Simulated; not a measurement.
# Bands of Zr

```
Zr
1.0
     0.00000    2.25500    2.25500
     2.25500    0.00000    2.25500
     2.25500    2.25500    0.00000
Zr
1
Direct
  0.00000 0.00000 0.00000
```

The cell is COD entry 1534901, as deposited and not checked against the literature; nothing was relaxed.

Theory: DFT, r2SCAN, all-electron LAPW, scalar-relativistic.

Settings: a Γ-centred 16×16×16 k mesh, Fermi–Dirac smearing of 0.05 eV, basis error target 1 meV/atom, no spin polarisation.

Points in fractions of the reciprocal vectors of this cell: Γ (0, 0, 0), X (0.5, 0, 0.5), U (0.625, 0.25, 0.625), K (0.375, 0.375, 0.75), L (0.5, 0.5, 0.5), W (0.5, 0.25, 0.75). The path joins them by straight lines in the order Γ–X–U–K–Γ–L–W–X; legs that retrace an earlier one aren't tabulated. Energies are in eV from the Fermi level.

(1) Metal or insulator at this level of theory?

(2) Tabulate bands 8 to 13, counted from the lowest band of the run, along the path.

## Answers

(1) No gap opens: metallic or semimetallic.

(2) 
```tsv
k (1/Å)	point	band 8	band 9	band 10	band 11	band 12	band 13
0.00	Γ	-27.13	-27.13	-5.91	1.13	1.13	1.13
0.28		-27.17	-27.17	-5.46	0.62	1.39	1.39
0.56		-27.26	-27.26	-4.29	-0.43	1.92	2.18
0.84		-27.38	-27.38	-3.14	-1.44	1.26	3.45
1.11		-27.47	-27.47	-3.01	-2.10	2.23	5.04
1.39	X	-27.50	-27.50	-3.16	-2.33	3.12	5.64
1.49		-27.52	-27.50	-3.11	-2.29	2.93	5.50
1.59		-27.55	-27.49	-2.98	-2.17	2.50	5.13
1.69		-27.61	-27.47	-2.77	-1.98	1.97	4.65
1.79		-27.67	-27.45	-2.51	-1.73	1.45	4.15
1.89	U	-27.74	-27.42	-2.20	-1.47	0.96	3.67
2.06		-27.76	-27.43	-1.95	-1.29	0.53	3.24
2.23		-27.75	-27.45	-1.64	-1.01	-0.07	2.84
2.40		-27.75	-27.45	-1.64	-1.01	-0.07	2.84
2.57		-27.76	-27.43	-1.95	-1.29	0.53	3.24
2.74	K	-27.74	-27.42	-2.20	-1.47	0.96	3.67
3.03		-27.74	-27.33	-1.43	-0.97	-0.12	2.61
3.33		-27.50	-27.24	-2.51	-0.49	0.26	2.26
3.63		-27.30	-27.17	-4.10	-0.14	1.30	1.99
3.92		-27.17	-27.14	-5.40	0.65	1.35	1.37
4.22	Γ	-27.13	-27.13	-5.91	1.13	1.13	1.13
4.46		-27.14	-27.14	-5.57	0.81	1.28	1.28
4.70		-27.18	-27.18	-4.68	0.21	1.51	1.51
4.94		-27.22	-27.22	-3.67	-0.01	1.37	1.37
5.18		-27.25	-27.25	-3.18	0.56	1.08	1.08
5.42	L	-27.27	-27.27	-3.11	0.96	0.96	1.05
5.62		-27.32	-27.28	-2.89	0.36	1.09	1.16
5.82		-27.46	-27.32	-2.29	-0.47	0.67	1.74
6.01		-27.64	-27.39	-1.50	-1.20	0.12	2.49
6.21		-27.77	-27.47	-1.68	-0.77	-0.29	2.79
6.41	W	-27.82	-27.52	-1.85	-0.43	-0.43	2.70
6.55		-27.73	-27.52	-2.02	-1.09	0.32	3.00
6.69		-27.64	-27.52	-2.41	-1.62	1.15	3.74
6.83		-27.57	-27.51	-2.80	-2.01	2.00	4.63
6.97		-27.52	-27.51	-3.06	-2.25	2.76	5.35
7.10	X	-27.50	-27.50	-3.16	-2.33	3.12	5.64
```

Run time: the run behind this took 22 s of wall time on one thread (processor not recorded). The program was a development build.
